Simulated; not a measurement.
**SiTe2: the effect of functional**

Crystal: SiTe2.

```
Te Si
1.0
     3.77496    0.00000    0.00000
    -1.88748    3.26921    0.00000
     0.00000    0.00000    7.03157
Te Si
2 1
Cartesian
  1.8875 1.0897 1.5933
  0.0000 2.1795 5.4383
  0.0000 0.0000 0.0000
```

The cell comes from a database or a generator and needn't be the stable form of this composition.

The cell isn't the ideal one: volume scaled by 0.98.

Alike in all runs:

| Property | Result |
| --- | --- |
| Program | unnamed code |
| Task | single point |
| Potentials or basis | built-in PAW |
| k mesh | 8 × 8 × 4 |
| Occupations | fermi-dirac, width 0.05 eV |
| Spin | no spin polarisation |

```csv
functional,cutoff,pressure (GPa),largest force (eV/Å)
LDA,420 eV (not typed: the program's choice for these potentials),-1.5,0.16
PBEsol,420 eV (not typed: the program's choice for these potentials),-0.5,0.24
r2SCAN,500 eV (not typed: the program's choice for these potentials),?,?
```

Q: What does the run with functional r2SCAN give?

A: Pressure 1.2 GPa; largest force 0.23 eV/Å.

Caveats: the PAW data sets come from PBE, with cores solved anew for the run's functional, which leaves a small shift of forces and pressure; this functional lacks dispersion, which binds the layers, so the pressure and a relaxed spacing across them are unreliable (some runs).

Wall times with 3 atoms in the input: PBEsol single point, 3.2 s; LDA single point, 3.3 s; r2SCAN single point, 5.8 s. They ran on one thread of Intel Xeon at 2.3 GHz. Launch command: `dft run input.yaml --threads 1 --pin off --max-ram 3584MiB --backend cpu --events-out ev --progress --plain --runs-dir out`. Each time covers all that its run computed. The hosts were shared, and the program was a development build.
